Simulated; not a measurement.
Choice of functional: KF

```
K F
1.0
     0.00000    2.67350    2.67350
     2.67350    0.00000    2.67350
     2.67350    2.67350    0.00000
K F
1 1
Direct
  0.00000 0.00000 0.00000
  0.50000 0.50000 0.50000
```

Atoms are numbered in the order listed.

The cell is COD entry 9008652, as deposited and not checked against the literature; nothing was relaxed.

One fixed cell is solved with several functionals by full-potential LAPW, scalar-relativistically. A positive pressure means that the functional wants a larger cell.

Numerical set-up: a Γ-centred 9×9×9 k mesh, Fermi–Dirac smearing of 0.01 eV, basis error target 1 meV/atom, no spin polarisation.

(1) One of the runs gave P (GPa) = 1.32, gap over the k mesh and a high-symmetry path (eV) = 6.17, lowest level at Γ above −25 eV, from the valence-band top or, without a gap, the Fermi level (eV) = -18.65. Which setting was it?
A. LDA
B. PBE
C. r²SCAN
D. PBEsol

## Answers

(1) B. The full set:
| setting | P (GPa) | gap over the k mesh and a high-symmetry path (eV) | lowest level at Γ above −25 eV, from the valence-band top or, without a gap, the Fermi level (eV) |
| --- | --- | --- | --- |
| PBE | 1.32 | 6.17 | -18.65 |
| LDA | -3.54 | 5.79 | -18.24 |
| PBEsol | -0.72 | 6.03 | -18.53 |
| r²SCAN | -0.56 | 6.82 | -19.79 |

Cost: 4 timed runs behind this (inputs of 2 atoms) needed 5.1 to 9.8 s of wall time each, on one thread of Arm Neoverse V1 or Arm Neoverse V2. Launch command: `dft run input.yaml --threads 1 --pin off --max-ram 2048MiB --backend cpu --events-out ev --progress --plain --runs-dir out`. The hosts were shared with other jobs. The program was a development build.
